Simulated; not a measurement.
The system is In2SbAs.

```
Sb In As
1.0
     2.26983    1.31049    7.40137
    -2.26983    1.31049    7.40137
     0.00000   -2.62098    7.40137
Sb In As
1 2 1
Cartesian
  0.0000 0.0000 13.8707
  0.0000 0.0000 10.9940
  0.0000 0.0000 0.1090
  0.0000 0.0000 2.7814
```

The cell comes from a database or a generator and needn't be the stable form of this composition.

| Item | Value |
| --- | --- |
| Program | unnamed code |
| Task | single point |
| Functional | PBEsol |
| Potentials or basis | all-electron LAPW, scalar-relativistic |
| Cutoff | 268 eV (chosen from the basis error) |
| Basis error allowed | 0.001 eV/atom |
| k mesh | 7 × 7 × 7 |
| Occupations | fermi-dirac, width 0.05 eV |
| Spin | no spin polarisation |

On this cell: pressure -2.2 GPa; largest force 0.027 eV/Å; band gap on the k mesh none (metal or under the smearing width).

The same run follows on a disturbed copy (atoms moved at random, drawn with an rms of 0.05 Å):

```
Sb In As
1.0
     2.26983    1.31049    7.40137
    -2.26983    1.31049    7.40137
     0.00000   -2.62098    7.40137
Sb In As
1 2 1
Cartesian
  0.0221 0.0460 13.8364
  0.0057 0.0124 10.9746
  0.0130 -0.0544 0.0932
  -0.0104 0.0008 2.7663
```

Question: What does the disturbed cell give?

Answer: The energy (extrapolated to zero smearing) moves by +8.5 meV/atom; pressure -2.1 GPa; largest force 0.669 eV/Å; band gap on the k mesh 0.07 eV, direct.

Forces in eV/Å, atoms in the order of the input:
```
Sb  -0.051 -0.665  0.059
In  -0.081 -0.042 -0.023
In   0.035  0.652 -0.005
As   0.097  0.055 -0.030
```

Stress tensor (GPa, compression positive):
```
-2.84  0.01  0.00
 0.01 -1.45  0.55
 0.00  0.55 -1.95
```

Caveats: spin-orbit coupling is left out, which moves the levels of the heavy elements (some runs); an odd mesh through Γ misses points on the zone boundary, where band edges often lie (some runs).

Time and hardware: of two timed runs behind this (PBEsol single point; inputs of 4 atoms), the shorter needed 76 s of wall time and the longer 5.3 min, on 2 threads of AMD EPYC 7R43 (Zen 3). Launch command: `dft run input.yaml --threads 2 --pin off --max-ram 8192MiB --backend cpu --events-out ev --progress --plain --runs-dir out`. The hosts were shared with other jobs. The program was a development build.
